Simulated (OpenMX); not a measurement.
## HgSe: equation of state with PBE

HgSe:

```xyz
2
Lattice="0.0000 3.0390 3.0390 3.0390 0.0000 3.0390 3.0390 3.0390 0.0000" Properties=species:S:1:pos:R:3 pbc="T T T"
Hg    0.0000    0.0000    0.0000
Se    4.5585    4.5585    4.5585
```

```yaml
Program: OpenMX 3.8.5
Task: equation of state
Functional: PBE
Potentials_or_basis: OpenMX 2013 PBE set, Hg8.0-s3p2d2, Se7.0-s3p2d1, fixed grid of 48 × 48 × 48 points
k_mesh: 9 × 9 × 9
Occupations: fermi-dirac, width 0.05 eV
Spin: no spin polarisation
Mixing_scheme: rmm-diisk
SCF_threshold: 1e-08 Ha
Solver: band
Grid_points_held_for_all_volumes: 48 × 48 × 48
```

```json
{
 "Equilibrium volume": "31.85 Å³/atom (rough: see the caveat)",
 "Bulk modulus": "41 GPa (rough)"
}
```

Energy against volume, from the lowest point:
| volume (Å³/atom) | energy (meV/atom) |
| --- | --- |
| 26.383 | 152.59 |
| 26.944 | 113.33 |
| 27.505 | 80.39 |
| 28.067 | 53.15 |
| 28.628 | 31.00 |
| 29.189 | 13.43 |
| 29.751 | 0.00 |

Caveat: the minimum lies near or beyond the end of the volumes run; volumes in these bases differ from converged ones by about 1 %, for some elements by several; the basis of atomic orbitals isn't converged, which shifts pressures, moduli and gaps. The run has no spin-orbit coupling, so splittings on Hg are missing.
